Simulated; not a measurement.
# ScAg: one candidate structure, part 2 of 2

Where does ScAg go from the start given, structure reported for this formula (Pm-3m, No. 221)?

DFT PBE, scalar-relativistic, plane waves, PAW. The steps go on from the part before.

### Step 4. Variant: xc_grid 1, dr2_threshold 1.0e-05, n_extra_bands 16

Input file input.yaml:

```yaml
crystal:
  lattice:
    - [3.4376696003, 0.0, 0.0]
    - [0.0, 3.4376696003, 0.0]
    - [0.0, 0.0, 3.4376696003]
  atoms:
    - { symbol: Sc, position: [0.5, 0.5, 0.5] }
    - { symbol: Ag, position: [0.0, 0.0, 0.0] }
basis:
  ecutwfc: 420
  xc_grid: 1
kpoints:
  mp_grid: { grid: [16, 16, 16] }
hamiltonian:
  xc: pbe
scf:
  occupations: { method: gaussian, width: 0.1 }
  convergence: { dr2_threshold: 1.0e-05 }
  n_extra_bands: 16
output:
  forces: true
  eigenvalues: true
  stress: true
```

Started as:

```sh
> dft run input.yaml --threads 1 --pin off --max-ram 2560MiB --backend cpu --events-out ev --progress --plain --runs-dir out
```

Standard output, cut to the lines that bear on the results:

```text
Warning: scf.convergence.dr2_threshold = 1e-5 eV is looser than this run's default, which is 1e-7 eV or tighter. The error in the forces grows as the threshold's square root, so leave the key out unless less accurate forces are enough
Warning: output.stress: scf.convergence.dr2_threshold = 1e-5 eV is looser than the 2e-10 eV advised for a printed stress (1e-10 eV for each atom of the cell: 2). What an SCF threshold leaves in a stress goes as its square root, and in the free energy as the threshold itself, and one [...]
Warning: RAYON_NUM_THREADS=1 ignored (pool sized by the plan → 1); use --threads N
scf.n_extra_bands = 16 over 15 filled bands (N_el = 30.0): the run solves 31 bands
[...]
Pseudopotentials: kind: paw
Pseudopotential: Sc, paw, valence charge 11, recommended cutoff 420 eV (normal), Sc.paw
Pseudopotential: Ag, paw, valence charge 19, recommended cutoff 420 eV (normal), Ag.paw
Functional definition: PBE
[...]
Crystal: 2 atoms, lattice volume = 40.625 Å³
Basis set: ecut = 420 eV, 751 PW (Γ)
Bands: 31, of which v1, the nominal top of the filled ones, is band 15 counted from 1 (14 counted from 0)
Symmetry: 48 space group operations
Space group: Pm-3m (ITA 221), of the structure as read, at distance tolerance 3.4e-5 Å
k-points: 165 of 4096
[...]
SCF iter   1: F=—  HF=-9726.949747 eV  |F-HF|=—  |Δ(HF+E_count)|=         —  Δρ=3.26e-3  dr2=7.72e-3  ethr=1.77e-3  ⟨swp⟩=5.0  Hψ=20194  notcnv=0  defer=442
[...]
SCF iter   6: F=-9726.947863 eV  HF=-9726.947863 eV  |F-HF|=2.04e-8  |Δ(HF+E_count)|=   1.16e-8  Δρ=1.23e-5  dr2=7.29e-8  ethr=3.12e-9  ⟨swp⟩=6.9  Hψ=24612  notcnv=0
[...]
SCF converged after 6 iterations
Free energy (F): -9726.947863 eV
[...]
E sigma→0 (E₀):  -9726.944230 eV
Entropy (-TS):   -0.007267 eV (-3.633 meV/atom)
Fermi energy:    13.331828 eV
[...]
--- Forces (eV/Å), atoms counted from 1 ---
  atom   1  Sc     0.00000000    -0.00000000     0.00000000
  atom   2  Ag     0.00000000    -0.00000000     0.00000000
[...]
--- Stress (GPa, compression-positive) ---
       -0.003810      -0.000000       0.000000
        0.000000      -0.003810      -0.000000
        0.000000      -0.000000      -0.003810
  P = ⅓ Tr σ = -0.0038 GPa (-0.038 kbar)
--- Band table (eV; the first three rows and the last of 165) ---
[...]
```

Wall time 8.9 s (1 thread of Arm Neoverse V1, shared host); peak memory 0.42 GiB.

```csv
run,ending,energy change,pressure (GPa),gap (eV),force (eV/Å),cycles,time
step 3,converged,0,0.0,0.00,0.00,-,38 s
variant,converged,0.0 meV/atom,0.0,0.00,0.00,6,8.9 s
```

Changing the numerical grids, convergence setting and band count hardly moves the energy: 0.0 meV/atom.

### Step 5. Results

This closing draws on all 2 parts. Changes of volume or cell count from the first structure of part 1.

Formation energies count from the elements, computed with the same settings in runs not shown here.

| quantity | value |
| --- | --- |
| cell | a = 3.438 Å, b = 3.438 Å, c = 3.438 Å, α = 90.00°, β = 90.00°, γ = 90.00° |
| space group | Pm-3m (No. 221) |
| volume | 20.31 Å³/atom |
| gap on the mesh | none (metal) |
| formation energy from the elements | -0.291 eV/atom |

**Reading.** The space group stayed Pm-3m, and from the first guess the volume went from 19.86 to 20.31 Å³/atom. With -0.29 eV/atom it lies under the elements, which doesn't yet make it stable against other compounds of them.
